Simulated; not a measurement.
**Relaxing YP**

These are results of DFT r2SCAN, scalar-relativistic, plane waves, PAW, not measurements. Settings: 500 eV cutoff, 14×14×14 k-mesh, Gaussian smearing of 0.10 eV, no spin polarisation.

What was changed: relaxed at 2 GPa.

Command:

```bash
dft run input.yaml --threads 1 --pin off --max-ram 1331MiB --backend cpu --events-out ev --progress --plain --runs-dir out
```

Input:

```yaml
crystal:
  lattice:
    - [0.0, 2.8234513849, 2.8234513849]
    - [2.8234513849, 0.0, 2.8234513849]
    - [2.8234513849, 2.8234513849, 0.0]
  atoms:
    - { symbol: "Y", position: [0.5, 0.5, 0.5] }
    - { symbol: P, position: [0.0, 0.0, 0.0] }
basis:
  ecutwfc: 500
kpoints:
  mp_grid: { grid: [14, 14, 14] }
hamiltonian:
  xc: r2scan
scf:
  occupations: { method: gaussian, width: 0.1 }
output:
  forces: true
  stress: true
  eigenvalues: true
relax:
  adjacent_minimum: "off"
  f_tol: 0.008
  max_steps: 50
  cell: { stress_tol: 0.08, p_target: 2.0 }
```

F is the free energy. Steps run on the plane waves of an earlier cell, but the last one, and at times one on the way, on a freshly chosen basis, so a repeated geometry can differ a little in energy. The relaxation lowers the enthalpy F + PV at the target pressure, so F itself can rise.

Steps:

| step | F − F(1) (eV) | largest force component (eV/Å) | V (Å³/atom) | P (GPa) |
| --- | --- | --- | --- | --- |
| 1 | 0.0000 | 0.000 | 22.508 | 1.78 |
| 2 | 0.0032 | 0.000 | 22.380 | 2.34 |
| 3 | 0.0012 | 0.000 | 22.458 | 2.00 |
| 4 | 0.0012 | 0.000 | 22.458 | 2.00 |

Relaxed structure:

```xyz
2
Lattice="0.0000 2.8213 2.8213 2.8213 0.0000 2.8213 2.8213 2.8213 0.0000" Properties=species:S:1:pos:R:3 pbc="T T T"
Y     2.8213    2.8213    2.8213
P     0.0000    0.0000    0.0000
```

The structure is cubic, space group Fm-3m (No. 225). The conventional cell has a = 5.643 Å, b = 5.643 Å, c = 5.643 Å, α = 90.00°, β = 90.00°, γ = 90.00°. Y (site symmetry m-3m) is surrounded by 6 P at 2.82 Å. Around P (site symmetry m-3m) lie 6 Y at 2.82 Å.

The run converged. The run took roughly 30 core-seconds.